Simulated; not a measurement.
## Al2O3: structures and electrostatics

Computed with an electronic-structure code, DFT PBE, scalar-relativistic, plane waves, PAW. All cells share a 420 eV cutoff and Γ-centred k meshes spaced at most 0.3 Å⁻¹ (0.19 for metals, 2π included).

All energies are static (0 K, no zero-point motion). The comparison covers the computed candidates alone.   Against the elements the lowest lies at -2.98 eV/atom.

5 of the 7 relaxed structures, chosen for unlike contacts. Contacts of a pair count up to 1.25 times its shortest distance.

```tsv
cell	type or group	contacts	shortest Al–O (Å)	V (Å³/atom)	gap on mesh (eV)
A	Cmmm	Al: 5 Al + 5 O; O: 3.3 Al	1.81	10.06	2.82
B	corundum	Al: 7 Al + 6 O; O: 4 Al	1.87	8.76	5.85
C	Pnnm	Al: 7 Al + 4 O; O: 2.7 Al	1.68	13.84	3.41
D	R-3	Al: 5.5 Al + 6 O; O: 4 Al	1.85	9.21	5.66
E	R3m	Al: 12 Al + 5.5 O; O: 3.7 Al	1.75	9.31	4.01
```

Ewald sums with the formal charges Al +3, O -2 on these cells give, over the lowest: C 0.00, B 0.28, E 0.38, D 0.67, A 1.12 eV/atom.

Question: Does density functional theory give the same order, and if not, why?

Answer: It gives B (corundum) 0, D (R-3) 64, C (Pnnm) 78, E (R3m) 91, A (Cmmm) 390 meV/atom. Electrostatics alone would pick C (Pnnm); the model leaves out short-range repulsion and covalency, which must decide here.

Run times: 13 of the runs behind this needed 1.9 s to 4.8 min of wall time each (median 26 s), on 1 to 8 threads of various AMD EPYC, Arm Neoverse and Intel Xeon processors (where recorded). Some hosts were shared, and the program was a development build.
